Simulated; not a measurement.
# An input for Cd2SnO4

We look at Cd2SnO4: the coordinates of a database entry, unrelaxed (space group Pbam), with 14 atoms per cell. Forces or pressure are large there, so the entry is far from the computed equilibrium and may be faulty or of a sample under other conditions. Source: COD entry 1522049; the sample's temperature and pressure aren't taken into account, and it need not be the stable phase.

Theory: DFT, PBE, PAW, plane waves, scalar-relativistic.

```yaml
crystal:
  lattice:
    - [5.546, 0.0, 0.0]
    - [0.0, 9.888, 0.0]
    - [0.0, 0.0, 3.193]
  atoms:
    - { symbol: O, position: [0.37, 0.31, 0.0] }
    - { symbol: O, position: [0.63, 0.69, 0.0] }
    - { symbol: O, position: [0.87, 0.19, 0.0] }
    - { symbol: O, position: [0.13, 0.81, 0.0] }
    - { symbol: Cd, position: [0.058, 0.32, 0.5] }
    - { symbol: Cd, position: [0.942, 0.68, 0.5] }
    - { symbol: Cd, position: [0.558, 0.18, 0.5] }
    - { symbol: Cd, position: [0.442, 0.82, 0.5] }
    - { symbol: Sn, position: [0.0, 0.0, 0.0] }
    - { symbol: Sn, position: [0.5, 0.5, 0.0] }
    - { symbol: O, position: [0.21, 0.05, 0.5] }
    - { symbol: O, position: [0.79, 0.95, 0.5] }
    - { symbol: O, position: [0.71, 0.45, 0.5] }
    - { symbol: O, position: [0.29, 0.55, 0.5] }
hamiltonian:
  xc: pbe
  pseudopotentials: { kind: paw }
basis:
  ecutwfc: 420
kpoints:
  mp_grid: { grid: [4, 2, 6] }
scf:
  occupations: { method: fermi_dirac, width: 0.05 }
  lower_state_search: "off"
  n_extra_bands: 0
  max_iter: 100
output:
  forces: true
  stress: true
```

Gaps of semilocal functionals run low against measured ones.

Launched as:
```sh
dft run input.yaml --threads 2 --pin off --max-ram 5120MiB --backend cpu --events-out ev --progress --plain --runs-dir out
```

Machine: 2 threads of Intel(R) Xeon(R) Platinum 8488C (Sapphire Rapids), with other jobs on the host.

Problem. Does the program run this input?

Solution. No, it refuses it: inconsistent input (scf.n_extra_bands, scf.occupations.method): n_bands = 78 leaves no empty band above the 78 bands per channel that the deck's 156 electrons occupy, and the occupations search for the Fermi level (a smearing at a finite width, or tetrahedra): a level found among occupied bands alone can fill a metal as an insulator [...]

Problem. What has to change?

Solution. The setting at fault is “0 bands beyond the filled ones”: with Fermi–Dirac smearing of 0.05 eV and the automatic number of bands the same cell converges in 7 iterations, with a gap of 0.71 eV on the k-mesh. Changes that cure it: 12 bands beyond the filled ones (7 iterations).
